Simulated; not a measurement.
H₂S on several surfaces: where does it stick?

Plane-wave DFT, PBE+D3(BJ), scalar-relativistic PAW potentials, cutoff 420 eV, no spin-orbit coupling; no spin polarisation. One H₂S on the relaxed slab of each surface, relaxed from 2 to 3 starts; the lowest end is kept. E_ads counts from the clean slab and the free molecule, negative is bound, no zero-point or thermal terms.

```tsv
surface	area per molecule (Å²)	slab thickness (Å)
MoS₂ (R3m)(001), top plane S	34	3.1
Pt (Fm-3m)(111), top plane Pt	27	4.5
Hf (P6_3/mmc)(100), top plane Hf	32	6.4
HfO₂ (Fm-3m)(110), top plane HfO2	36	5.4
```

Problem. Order the surfaces by binding, and say what becomes of the molecule.

Solution.
| surface | E_ads (eV) | ends as | lowest atom over the slab (Å) |
| --- | --- | --- | --- |
| Hf (P6_3/mmc)(100), top plane Hf | -3.65 | H + HS | 0.81 |
| Pt (Fm-3m)(111), top plane Pt | -2.00 | H + HS | 1.44 |
| HfO₂ (Fm-3m)(110), top plane HfO2 | -1.81 | H + HS | 0.80 |
| MoS₂ (R3m)(001), top plane S | -0.23 | one piece | 2.45 |

Problem. What does that mean for selective growth or etching at 400 K?

Solution. Where it stays in one piece the residence time is τ = 10⁻¹³ s × exp(−E_ads/k_BT): MoS₂ (R3m)(001), top plane S 10^-10 s. Where it came apart without a barrier in the relaxation, the energy is that of a reaction, and the way back is recombination. The spread of 3.42 eV between the strongest and the weakest surface is 99 k_BT, which favours Hf (P6_3/mmc)(100), top plane Hf. Selectivity in a process also hangs on barriers, coverage, defects and the groups that really cover the surface; few starts were tried, so lower ends can exist.

Spin-orbit coupling, left out, matters for the members with heavy elements. Slabs are thin, meshes coarse (errors of a tenth or two of an eV), and their faces ideal or simply closed, not reconstructed as in a reactor.

Cost: about 660 core-minutes for the runs cited, on Arm Neoverse V2, Intel Xeon 6975P-C (Granite Rapids), Arm Neoverse V1 (shared hosts).